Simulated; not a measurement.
**Ba3Ti2O7 (Fmm2), symmetry broken, then relaxed**

Computed with DFT r2SCAN, scalar-relativistic, plane waves, PAW. The runs took a 500 eV cutoff, a Γ-centred 6×6×6 mesh and Gaussian smearing (0.05 eV). No spin polarisation. Energies are free energies at this smearing, counted from the undisturbed cell; pressure is positive in compression.

The starting cell (relaxed at this level; it needn't be the usual structure):

```xyz
12
Lattice="0.0000 10.6195 2.8566 2.8479 0.0000 2.8566 2.8479 10.6195 0.0000" Properties=species:S:1:pos:R:3 pbc="T T T"
Ba    2.8479    6.7216    4.2455
Ba    2.8479   10.6195    4.2393
Ba    2.8479   14.5175    4.2455
Ti    2.8479    8.6026    1.3144
Ti    2.8479   12.6364    1.3144
O     2.8479    6.6666    1.4635
O     1.3953    8.6129    2.9013
O     4.3005   12.6262    2.9013
O     1.3953   12.6262    2.9013
O     4.3005    8.6129    2.9013
O     2.8479   10.6195    1.4660
O     2.8479   14.5725    1.4635
```

The atoms are displaced (Å, in the unstrained cell):

```tsv
atom	ux	uy	uz
Ba1	0.000	0.006	0.009
Ba2	0.004	0.003	-0.018
Ba3	-0.001	0.006	0.004
Ti4	0.007	-0.001	0.003
Ti5	0.008	0.004	0.009
O6	-0.001	0.004	0.009
O7	-0.004	-0.012	0.004
O8	-0.006	0.000	-0.005
O9	0.015	0.014	-0.005
O10	-0.006	-0.006	-0.011
O11	-0.011	-0.008	0.003
O12	-0.006	-0.010	-0.003
```

The cell is strained by (-0.0019, 0.0057, -0.0037, -0.0002, -0.0027, -0.0046) (xx, yy, zz, yz, xz, xy; engineering shear). Cell and atoms are then relaxed.

Task: Does the relaxation return to the undisturbed structure?

Result: Yes (up to a choice of domain or origin): same space group and volume, and an energy 0.0 meV/atom from it. The disturbance itself cost 0.9 meV/atom. The final space group reads Fmm2 (tolerance 0.05 Å) and the volume changes by 0.01 %.

Final structure:

```
Ba Ti O
1.0
    -0.00004   10.61880    2.85670
     2.84810    0.00002    2.85658
     2.84831   10.61882   -0.00012
Ba Ti O
3 2 7
Direct
  0.55964 0.92673 0.07329
  0.74190 0.74193 0.25810
  0.92670 0.55966 0.44037
  0.13507 0.32505 0.67499
  0.32499 0.13513 0.86496
  0.07005 0.44229 0.55771
  0.66836 0.34726 0.14267
  0.34727 0.66831 0.84171
  0.85737 0.15826 0.33161
  0.15827 0.85732 0.65275
  0.25667 0.25664 0.74333
  0.44232 0.07003 0.92992
```

The relaxation, step by step (energy from the first step; small jumps at an unchanged geometry come where the plane waves are selected anew for the new cell):

| step | ΔE (meV/atom) | largest force component (eV/Å) | pressure (GPa) |
| --- | --- | --- | --- |
| 1 | 0.0 | 0.141 | -0.11 |
| 2 | 0.9 | 0.263 | 0.39 |
| 3 | -0.4 | 0.142 | -0.71 |
| 4 | -0.8 | 0.029 | 0.19 |
| 5 | -0.9 | 0.035 | -0.02 |
| 6 | -0.9 | 0.004 | 0.00 |
| 7 | -0.9 | 0.004 | 0.00 |

Frames along the relaxation (Å, eV/Å):

```xyz
12
Lattice="-0.028 10.679 2.845 2.839 -0.007 2.842 2.818 10.673 -0.005" Properties=species:S:1:pos:R:3:forces:R:3 pbc="T T T" step=1
Ba    2.821    6.759    4.234   -0.013   -0.033   -0.029
Ba    2.817   10.676    4.200   -0.003   -0.032    0.113
Ba    2.802   14.598    4.228    0.051   -0.015    0.008
Ti    2.828    8.644    1.308   -0.012   -0.018    0.036
Ti    2.820   12.705    1.313   -0.037    0.018   -0.029
O     2.824    6.702    1.463   -0.062   -0.019   -0.054
O     1.366    8.646    2.891    0.020    0.088   -0.057
O     4.254   12.688    2.879    0.058   -0.024   -0.026
O     1.374   12.709    2.882   -0.141   -0.109    0.078
O     4.263    8.646    2.873    0.014    0.039    0.071
O     2.806   10.665    1.459    0.058    0.081   -0.086
O     2.802   14.638    1.449    0.068    0.024   -0.025
12
Lattice="0.028 10.610 2.856 2.837 0.009 2.849 2.872 10.617 -0.001" Properties=species:S:1:pos:R:3:forces:R:3 pbc="T T T" step=2
Ba    2.845    6.720    4.214    0.096   -0.013    0.097
Ba    2.871   10.606    4.279   -0.028    0.125   -0.238
Ba    2.906   14.505    4.244   -0.180    0.124   -0.004
Ti    2.872    8.600    1.310   -0.073    0.023    0.063
Ti    2.876   12.650    1.328    0.127   -0.263    0.002
O     2.844    6.657    1.439    0.086    0.087    0.051
O     1.406    8.610    2.892    0.013   -0.040    0.013
O     4.318   12.631    2.890    0.053    0.049    0.090
O     1.428   12.619    2.904    0.012    0.067   -0.028
O     4.300    8.619    2.887   -0.010   -0.034   -0.026
O     2.867   10.618    1.468   -0.006   -0.001   -0.037
O     2.891   14.583    1.454   -0.091   -0.123    0.017
12
Lattice="-0.001 10.601 2.870 2.858 0.001 2.865 2.859 10.600 0.004" Properties=species:S:1:pos:R:3:forces:R:3 pbc="T T T" step=3
Ba    2.860    6.711    4.263    0.000    0.041    0.000
Ba    2.860   10.602    4.253   -0.001   -0.001    0.019
Ba    2.859   14.493    4.265   -0.002   -0.041   -0.002
Ti    2.866    8.595    1.323   -0.033   -0.142   -0.088
Ti    2.861   12.608    1.326   -0.005    0.116   -0.122
O     2.855    6.654    1.475    0.005    0.043    0.006
O     1.393    8.602    2.918    0.011   -0.001    0.012
O     4.318   12.600    2.912    0.004    0.005    0.033
O     1.395   12.600    2.914    0.002    0.006    0.030
O     4.316    8.603    2.913    0.015   -0.002    0.027
O     2.856   10.600    1.469    0.003    0.008    0.067
O     2.857   14.545    1.471    0.001   -0.032    0.018
12
Lattice="-0.002 10.611 2.856 2.844 0.000 2.853 2.848 10.611 -0.002" Properties=species:S:1:pos:R:3:forces:R:3 pbc="T T T" step=4
Ba    2.847    6.716    4.243   -0.003    0.002   -0.004
Ba    2.846   10.612    4.237   -0.001   -0.005   -0.011
Ba    2.844   14.507    4.245    0.004   -0.003   -0.007
Ti    2.854    8.597    1.312   -0.029   -0.023    0.017
Ti    2.849   12.627    1.316    0.000   -0.005   -0.021
O     2.844    6.660    1.462    0.004   -0.001   -0.007
O     1.390    8.606    2.900    0.017    0.001   -0.009
O     4.295   12.615    2.893   -0.007    0.006    0.008
O     1.392   12.616    2.898    0.001    0.002    0.008
O     4.294    8.607    2.894    0.003   -0.002    0.004
O     2.843   10.610    1.461    0.009    0.011    0.012
O     2.844   14.560    1.458    0.003    0.019    0.009
12
Lattice="-0.001 10.617 2.858 2.849 0.000 2.857 2.850 10.617 -0.001" Properties=species:S:1:pos:R:3:forces:R:3 pbc="T T T" step=5
Ba    2.849    6.721    4.247   -0.001   -0.011   -0.003
Ba    2.849   10.617    4.239    0.000    0.000   -0.004
Ba    2.849   14.514    4.246    0.001    0.011   -0.005
Ti    2.851    8.600    1.310    0.000    0.012    0.028
Ti    2.850   12.634    1.309    0.001   -0.008    0.035
O     2.850    6.664    1.465    0.000    0.009   -0.006
O     1.394    8.611    2.904    0.004   -0.003   -0.008
O     4.303   12.624    2.902   -0.003    0.000   -0.009
O     1.394   12.624    2.904    0.003   -0.002   -0.009
O     4.303    8.611    2.902   -0.003   -0.005   -0.006
O     2.849   10.617    1.468    0.000    0.000   -0.008
O     2.850   14.570    1.465   -0.001   -0.003   -0.005
12
Lattice="0.000 10.619 2.857 2.848 0.000 2.857 2.848 10.619 0.000" Properties=species:S:1:pos:R:3:forces:R:3 pbc="T T T" step=6
Ba    2.848    6.721    4.246    0.000    0.002    0.000
Ba    2.848   10.619    4.239    0.000    0.000    0.000
Ba    2.848   14.517    4.246    0.000   -0.002    0.000
Ti    2.848    8.602    1.314    0.000    0.003    0.001
Ti    2.849   12.636    1.314   -0.001   -0.004    0.001
O     2.848    6.666    1.463    0.000   -0.003    0.000
O     1.395    8.612    2.901    0.000   -0.001    0.000
O     4.301   12.626    2.901    0.000    0.001    0.000
O     1.395   12.625    2.901    0.001    0.001    0.000
O     4.301    8.612    2.901   -0.001   -0.001    0.000
O     2.848   10.619    1.466    0.000    0.000   -0.001
O     2.848   14.572    1.463    0.000    0.003    0.000
12
Lattice="0.000 10.619 2.857 2.848 0.000 2.857 2.848 10.619 0.000" Properties=species:S:1:pos:R:3:forces:R:3 pbc="T T T" step=7
Ba    2.848    6.721    4.246    0.000    0.002    0.000
Ba    2.848   10.619    4.239    0.000    0.000    0.000
Ba    2.848   14.517    4.246    0.000   -0.002    0.000
Ti    2.848    8.602    1.314    0.000    0.003    0.000
Ti    2.849   12.636    1.314   -0.001   -0.004    0.000
O     2.848    6.666    1.463    0.000   -0.003    0.000
O     1.395    8.612    2.901    0.000   -0.001    0.000
O     4.301   12.626    2.901    0.000    0.001    0.000
O     1.395   12.625    2.901    0.001    0.001    0.000
O     4.301    8.612    2.901    0.000   -0.001    0.000
O     2.848   10.619    1.466    0.000    0.000   -0.001
O     2.848   14.572    1.463    0.000    0.003    0.000
```

Cost: 3 runs of about 26 core-minutes in all, on Oxide Virtual Turin-like Processor (Zen 5) (shared hosts).